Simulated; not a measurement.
Runs of the program on MnO2. The structure is trigonal, space group P-3m1 (No. 164). The conventional cell has a = 2.857 Å, b = 2.857 Å, c = 4.601 Å, α = 90.00°, β = 90.00°, γ = 120.00°. Around Mn (site symmetry -3m) lie 6 O at 1.90 Å. O (site symmetry 3m) has 3 Mn at 1.90 Å as nearest neighbours. Measurements of this composition are mostly on another form, of space group No. 136.

```tsv
task	level	cutoff (eV)	gap on the mesh (eV)	pressure (GPa)	moment (μB)	V0 of scaled cells (Å³/atom)	B0 (GPa)	largest force (eV/Å)
equation of state	PBEsol	-	-	-	-	10.72	206	-
equation of state	r2SCAN	-	-	-	-	10.79	209	-
equation of state	LDA	-	-	-	-	10.39	(a)	-
band structure	LDA	417	0.45	-8.6	3.00	-	-	0.53
band structure	r2SCAN	418	1.96	-0.9	3.00	-	-	0.09
band structure	PBEsol	418	(c)	-2.1	3.00	-	-	(b)
```

Alike in all rows: potentials or basis all-electron LAPW, scalar-relativistic; spin collinear, ferromagnetic start; cell as given; k mesh 11 × 11 × 6; smearing fermi-dirac 0.05 eV; basis error allowed 0.002 eV/atom.

Task: Estimate the missing entries.

Result: (a) 226; (b) 0.16; (c) 0.75.

Caveats: the cell was scaled at fixed shape and fractional positions, which overstates the stiffness of a crystal with free parameters, most of all of layers and chains (some runs); a cell with one magnetic atom can't hold antiferromagnetic order, which such compounds often take (some runs).

A k mesh can miss the band edges.

Not every run made on this cell is shown here.

Wall-clock times with 3 atoms in the input: PBEsol band structure, 1.7 min; LDA band structure, 1.7 min; r2SCAN band structure, 2 min; PBEsol equation of state, 5 min; LDA equation of state, 5.2 min; r2SCAN equation of state, 7.4 min. They ran on 4 threads of Intel Xeon at 2.5 GHz (Skylake/Cascade Lake). The times give a sense of scale, and aren't a controlled comparison. The hosts were shared, so the times are rough. The program was a development build.
